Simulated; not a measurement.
# YTlS$_{2}$ (R-3m), axial (c/a) deformation path

Method: DFT PBEsol, scalar-relativistic, plane waves, PAW. Settings: plane waves to 420 eV, k-mesh 9×9×9 (Γ-centred), Gaussian smearing 0.05 eV. Spin–orbit coupling is left out, which matters for the heavy elements here. No spin polarisation. Energies are free energies at this smearing, counted from the undisturbed cell; pressure is positive in compression.

The starting cell (as given, not relaxed at this level; it stands at -2.2 GPa, and it needn't be the usual structure):

```
Y Tl S
1.0
     2.00991    1.16042    7.48822
    -2.00991    1.16042    7.48822
     0.00000   -2.32085    7.48822
Y Tl S
1 1 2
Direct
  0.00000 0.00000 0.00000
  0.50000 0.50000 0.50000
  0.73287 0.73287 0.73287
  0.26713 0.26713 0.26713
```

At fixed volume and fractional coordinates, lengths along (0.000, 0.000, 1.000) are scaled against those across it; ρ is that ratio over its starting value.

```tsv
ρ	ΔE (meV/atom)	pressure (GPa)	gap on the mesh (eV)
0.850	61.6	-2.4	1.25
0.920	?	?	1.42
1.000	0.0	-2.2	1.48
1.100	29.9	-2.3	1.33
1.200	115.3	-2.6	0.91
```

Give the withheld values.

ΔE (meV/atom) at ρ = 0.920: 17.4; pressure (GPa) at ρ = 0.920: -2.2.

Cost: 5 of the runs behind this (PBEsol single point; inputs of 4 atoms) took 7.8 to 8.1 s of wall time each (median 7.9 s), on one thread (processor not recorded). The program was a development build.
